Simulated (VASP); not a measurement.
Write the native input for VASP 6.6.1 that does the following.

- Task: relaxation of cell and atoms
- Functional: revPBE
- Dispersion: dDsC
- Potentials or basis: VASP PAW PBE potentials, release 64 (P, B)
- Cutoff: 600 eV
- k mesh: 7 × 7 × 4
- Occupations: fermi-dirac, width 0.05 eV
- Spin: no spin polarisation
- Further INCAR settings: ALGO = Normal; EDIFF = 1e-06; IBRION = 2; EDIFFG = -0.005; NSW = 40; ISIF = 3

The structure of BP lies in POSCAR:

```
BP
1.0
    3.1883156361      0.0000000000      0.0000000000
   -1.5941578181      2.7611623362      0.0000000000
    0.0000000000      0.0000000000      5.2900735300
P B
2 2
Direct
    0.3333333333      0.6666666667      0.3745926600
    0.6666666667      0.3333333333      0.8745926600
    0.3333333333      0.6666666667      0.0004073400
    0.6666666667      0.3333333333      0.5004073400
```

Measurements of this composition are mostly on another form, of space group No. 216.

These files were run (other wordings do the same):

INCAR

```
SYSTEM = BP
ALGO     = Normal         ! electronic algorithm
EDIFF    = 1E-6           ! SCF threshold, eV
EDIFFG   = -0.005         ! ionic threshold
ENCUT    = 600            ! plane-wave cutoff, eV
GGA      = RE             ! functional
IBRION   = 2              ! ionic algorithm
ISIF     = 3              ! what is computed and relaxed
ISMEAR   = -1             ! smearing method
IVDW     = 4              ! dispersion correction
LASPH    = .True.         ! aspherical terms in the spheres
LCHARG   = .False.        ! write CHGCAR
LREAL    = .False.        ! projectors in reciprocal space
LWAVE    = .False.        ! write WAVECAR
NELM     = 80             ! most SCF steps
NSW      = 40             ! ionic steps
PREC     = Accurate       ! precision mode
SIGMA    = 0.05           ! smearing width, eV
```

KPOINTS

```
k-points
0
Gamma
  7 7 4
  0 0 0
```

Potentials or basis: VASP PAW PBE potentials, release 64 (P, B).

Run with:

```bash
$ cat potpaw_PBE.64/P/POTCAR potpaw_PBE.64/B/POTCAR > POTCAR
$ mpirun -np 1 vasp_std > vasp.out
```

Results of the run:

```json
{"Relaxed volume": "11.38 Å³/atom", "Relaxed cell": "a = 3.163 Å, b = 3.163 Å, c = 5.251 Å, α = 90.00°, β = 90.00°, γ = 120.00°", "Space group after relaxing (to 0.05 Å)": "P6_3mc (No. 186)", "Energy gained by relaxing": "-6.6 meV/atom", "Ionic steps": "6", "Pressure after relaxing": "0.0 GPa", "Band gap on the k mesh": "1.24 eV, indirect (least direct gap 2.76 eV)", "Hirshfeld charges": "P +0.15; B -0.15 e", "Dispersion energy per atom": "-0.400 eV"}
```

Caveat: the PAW data sets were made with another functional, which shifts forces and pressure a little; an odd mesh through Γ misses points on the zone boundary, where band edges often lie.

Wall time 46 s on 1 thread of AMD EPYC 9R45 96-Core Processor (Zen 5), on a shared host, peak memory 0.15 GiB.
